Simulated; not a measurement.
MnIr, 2 atoms in the cell. It takes space group P4/mmm (No. 123, tetragonal). Conventional cell: a = 2.726 Å, b = 2.726 Å, c = 3.643 Å, α = 90.00°, β = 90.00°, γ = 90.00°. Around Ir (site symmetry 4/mmm) lie 8 Mn at 2.65 Å and 4 Ir at 2.73 Å. Around Mn (site symmetry 4/mmm) lie 8 Ir at 2.65 Å and 4 Mn at 2.73 Å. 

```yaml
Program: an electronic-structure code
Task: single point
Functional: PBEsol
Potentials_or_basis: built-in PAW
Cutoff: "420 eV (not typed: the program's choice for these potentials)"
k_mesh: 10 × 10 × 7
Occupations: fermi-dirac, width 0.05 eV
Spin: collinear spin, ferrimagnetic start
Starting_moments: "[0.6, -2.0] μB"
```

Potentials or basis: built-in PAW.

Command:

```sh
$ dft run input.yaml --threads 2 --pin off --max-ram 5632MiB --backend cpu --events-out ev --progress --plain --runs-dir out
```

Hardware: 2 threads of AMD EPYC 7R43 64-Core Processor (Zen 3) (shared host).

Task: How long does it take, and how much memory?

Result: It took 9 s on 2 threads of AMD EPYC 7R43 64-Core Processor (Zen 3), on a shared host, peak memory 0.42 GiB. Counts: scf iterations 12, plane waves 537, k points 84, bands 22.
